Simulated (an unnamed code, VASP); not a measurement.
# NiH2O2 in VASP and in the unnamed code

INCAR

```
SYSTEM = NiH2O2
ALGO     = Normal         ! electronic algorithm
EDIFF    = 1E-7           ! SCF threshold, eV
ENCUT    = 520            ! plane-wave cutoff, eV
GGA      = PE             ! functional
ISIF     = 2              ! what is computed and relaxed
ISMEAR   = -1             ! smearing method
ISPIN    = 2              ! spin polarisation
LASPH    = .True.         ! aspherical terms in the spheres
LCHARG   = .False.        ! write CHGCAR
LMAXMIX  = 4              ! l up to which the mixer works
LORBIT   = 11             ! projections on sites
LREAL    = .False.        ! projectors in reciprocal space
LWAVE    = .False.        ! write WAVECAR
MAGMOM   = 1 0 0 0 0      ! initial moments
NBANDS   = 24             ! bands
NELM     = 100            ! most SCF steps
PREC     = Accurate       ! precision mode
SIGMA    = 0.05           ! smearing width, eV
```

The input KPOINTS:

```
k-points
0
Gamma
  10 10 6
  0 0 0
```

The input POSCAR:

```
NiH2O2
1.0
    3.1268000000      0.0000000000      0.0000000000
   -1.5634000000      2.7078882326      0.0000000000
    0.0000000000      0.0000000000      4.6060000000
Ni O H
1 2 2
Direct
    0.0135970000      0.0174820000      0.0061990000
    0.6694330000      0.3330540000      0.7764960000
    0.3438250000      0.6767160000      0.2083430000
    0.6533480000      0.3299280000      0.5567480000
    0.3411770000      0.6638150000      0.4452100000
```

input.yaml

```yaml
crystal:
  lattice:
    - [3.1268, 0.0, 0.0]
    - [-1.5634, 2.7078882326, 0.0]
    - [0.0, 0.0, 4.606]
  atoms:
    - { symbol: Ni, position: [0.013597, 0.017482, 0.006199], spin: 1.0 }
    - { symbol: O, position: [0.669433, 0.333054, 0.776496] }
    - { symbol: O, position: [0.343825, 0.676716, 0.208343] }
    - { symbol: H, position: [0.653348, 0.329928, 0.556748] }
    - { symbol: H, position: [0.341177, 0.663815, 0.44521] }
hamiltonian:
  xc: pbe
  pseudopotentials: { kind: paw }
magnetization:
  spin_polarized: true
kpoints:
  mp_grid: { grid: [10, 10, 6] }
scf:
  occupations: { method: fermi_dirac, width: 0.05 }
output:
  forces: true
  stress: true
  eigenvalues: true
```

Change from the starting cell: atoms moved at random, drawn with an rms of 0.05 Å.

Alike in both runs: task single point; functional PBE; k mesh 10 × 10 × 6; occupations fermi-dirac, width 0.05 eV; collinear spin, ferromagnetic start.

```csv
,VASP,unnamed code
version,VASP 6.6.1,unnamed code
potentials or method,"VASP PAW PBE potentials, release 64 (Ni, O, H)",unnamed-code PAW
plane-wave cutoff (eV),520,420
valence electrons in the cell,24,32
```

|  | VASP | unnamed code | unnamed code less VASP |
| --- | --- | --- | --- |
| gap on the k mesh at the Fermi level (eV) | 0.96 | 1.00 | +0.039 |
| least direct gap on the mesh (eV) | 1.34 | 1.38 | +0.044 |
| pressure (GPa) | -3.5 | -3.5 | +0.06 |
| largest component of the traceless stress (GPa) | 16.19 | 16.72 | +0.528 |
| rms of the force components (eV/Å) | 1.465 | 1.495 | +0.0305 |
| net moment per atom (μB) | 0.40 | 0.40 | 0.000 |
| size of the moment on the site where the two differ most (μB) | 0.16 | 0.08 | -0.078 |

Site moments also hang on the region over which each program counts them. Atom by atom the forces differ by 0.036 eV/Å (rms over components). The functional is the same, so the differences come from potentials, cutoffs and numerics. The two sets of potentials don't hold the same shells in valence.

Caveats: a cell with one magnetic atom can't hold antiferromagnetic order, which such compounds often take; the pressure holds a Pulay correction of +0.8 GPa for the finite cutoff (unnamed code). A k mesh can miss the band edges.

Cost of the runs:

|  | VASP | unnamed code |
| --- | --- | --- |
| wall time | not given | 51 s |
| run on | 1 core | 2 threads |
| processor | Intel Xeon Platinum 8559C (Emerald Rapids) | Intel Xeon at 2.7 GHz |
| launch command | `mpirun -np 1 vasp_std > vasp.out` | `dft run input.yaml --threads 2 --pin off --max-ram 5120MiB --backend cpu --events-out ev --progress --plain --runs-dir out` |

Each time is that of a single run on a host shared with other jobs, which can slow it. A time includes anything else that the run computed. The unnamed code was a development build.
